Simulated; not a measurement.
Crystal: TiNi.

```xyz
2
Lattice="2.9881 0.0000 0.0000 0.0000 2.9881 0.0000 0.0000 0.0000 2.9881" Properties=species:S:1:pos:R:3 pbc="T T T"
Ni    0.0000    0.0000    0.0000
Ti    1.4940    1.4940    1.4940
```

The cell comes from a database or a generator and needn't be the stable form of this composition.

| Item | Value |
| --- | --- |
| Program | unnamed code |
| Task | relaxation of cell and atoms |
| Functional | LDA |
| Potentials or basis | built-in PAW |
| Cutoff | 420 eV (not typed: the program's choice for these potentials) |
| k mesh | 9 × 9 × 9 |
| Occupations | fermi-dirac, width 0.05 eV |
| Spin | collinear spin, ferromagnetic start |
| Starting moments | [1.0, 1.0] μB |

At the start: volume 13.34 Å³/atom.

Where does the relaxation end?

It ends after 3 steps and the volume is 12.67 Å³/atom (-5.0 %); space group Pm-3m (No. 221, to 0.05 Å); moment 0.00 μB per cell.

The path:
| step | energy change (eV) | largest force (eV/Å) | volume (Å³) |
| --- | --- | --- | --- |
| 1 | 0.0000 | 0.0000 | 26.68 |
| 2 | -0.0386 | 0.0000 | 25.34 |
| 3 | -0.0380 | 0.0000 | 25.34 |

Final structure:
```yaml
crystal:
  lattice:
    - [2.93740, 0.00000, 0.00000]
    - [0.00000, 2.93740, 0.00000]
    - [0.00000, 0.00000, 2.93740]
  atoms:
    - { symbol: Ni, position: [0.00000, 0.00000, 0.00000] }
    - { symbol: Ti, position: [0.50000, 0.50000, 0.50000] }
```

Caveat: the plane-wave basis is chosen anew once the cell has moved, so the energies of steps on either side of that aren't comparable; the PAW data sets come from PBE, with cores solved anew for the run's functional, which leaves a small shift of forces and pressure; the starting moments weren't kept.

Time and hardware: the LDA cell relaxation behind this (2 atoms in its input) took 6.5 s of wall time on 2 threads of Arm Neoverse V1, with a peak memory of 0.32 GiB. Command: `dft run input.yaml --threads 2 --pin off --max-ram 5632MiB --backend cpu --events-out ev --progress --plain --runs-dir out`. The host was shared with other jobs. The program was a development build.
